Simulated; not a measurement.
SnO2 with Si replacing Sn: Gradients around a point defect

Defect: Si replacing Sn, neutral cell, 36 atoms; a supercell of SnO2 (rutile type, P4_2/mnm) built from a refined structure from the COD, with the ions relaxed around the defect (PBE).

```cif
data_SiSn11O24
_symmetry_space_group_name_H-M 'Pmmm'
_symmetry_Int_Tables_number 47
_cell_length_a 6.7005
_cell_length_b 6.7005
_cell_length_c 9.5595
_cell_angle_alpha 90.000
_cell_angle_beta 90.000
_cell_angle_gamma 90.000
loop_
_atom_site_label
_atom_site_type_symbol
_atom_site_symmetry_multiplicity
_atom_site_Wyckoff_symbol
_atom_site_fract_x
_atom_site_fract_y
_atom_site_fract_z
Si Si 1 a 0.0000 0.0000 0.0000
Sn2 Sn 2 q 0.0000 0.0000 0.3248
Sn4 Sn 1 f 0.5000 0.5000 0.0000
Sn5 Sn 2 t 0.5000 0.5000 0.3323
Sn7 Sn 2 s 0.5000 0.0000 0.1618
Sn8 Sn 1 d 0.5000 0.0000 0.5000
Sn10 Sn 2 r 0.0000 0.5000 0.1619
Sn11 Sn 1 g 0.0000 0.5000 0.5000
O13 O 2 i 0.2884 0.0000 0.0000
O14 O 4 w 0.3055 0.0000 0.3314
O16 O 2 k 0.8025 0.5000 0.0000
O17 O 4 x 0.8075 0.5000 0.3297
O19 O 4 v 0.5000 0.3052 0.1662
O20 O 2 p 0.5000 0.3064 0.5000
O22 O 4 u 0.0000 0.8186 0.1441
O23 O 2 n 0.0000 0.8068 0.5000
```

One atom of each set is listed.

Method: Kohn–Sham DFT, PBE, plane waves and PAW (field gradients read without the response of the frozen cores, which leaves them typically 4 to 6 % off), scalar-relativistic, 420 eV cutoff, Γ-centred 4×4×3 k-points, Fermi–Dirac smearing 0.01 eV.

Conventions: |V_zz| ≥ |V_yy| ≥ |V_xx|, η = (V_xx − V_yy)/V_zz, C_Q = eQV_zz/h.

Moments used: Q(17O) = -25.58 mb. A dash for C_Q marks nuclei without such a moment.

Problem. What gradients do the nuclei at and around the defect feel?

Solution. The run is not spin-polarised.

```
site  atoms alike  distance (Å)  to the next image (Å)  V_zz (10²¹ V/m²)     η  C_Q (MHz)
  Si            1          0.00                   6.70              2.48  0.49          –
 O22            4          1.84                   5.66            -11.57  0.35       7.16
 O13            2          1.93                   4.77            -12.34  0.43       7.63
 Sn2            2          3.10                   6.45              8.79  0.11          –
 O16            2          3.60                   3.60            -11.84  0.15       7.32
 Sn7            2          3.69                   3.69              4.38  0.10          –
Sn10            2          3.69                   3.69             -7.97  0.74          –
 O14            4          3.77                   5.63            -10.92  0.26       6.75
 O19            4          4.23                   4.23            -11.08  0.17       6.86
 Sn8            1          5.84                   5.84              5.36  0.53          –
 O20            2          6.19                   6.19            -10.87  0.13       6.72
```

The nearest sites are listed, then the nearest (where missing) and the farthest of each element: 11 of 16 sites, with |V_zz| up to 11.58 on the others.

In the pure host the sites of O and Sn aren't cubic and carry a gradient already, which isn't given here, so their values aren't the defect's effect alone.

The impurity has 6 O at 1.84–1.93 Å.

The defect repeats with the cell of 36 atoms, so it feels its images. O16, Sn7, Sn10, O19, Sn8 and O20 lie about as near to a second image as to the first, so V_zz and η there (zeros too) aren't those beside a lone defect. The relaxation keeps the site symmetry mmm of the start, so the impurity can't leave its site; a start off the site could end lower. Without spin–orbit coupling (the program notes it for Sn) the gradients can shift by some per cent, and by up to a factor of two as the program warns.

The run behind this (36 atoms in its input) took 43 s of wall time on 4 threads of AMD EPYC 9R45 (Zen 5), with a peak memory of 2.6 GiB. Launch command: `dft run input.yaml --threads 4 --pin off --max-ram 8192MiB --backend cpu --events-out ev --progress --plain --runs-dir out`. The machine was shared with other jobs. The program was a development build.
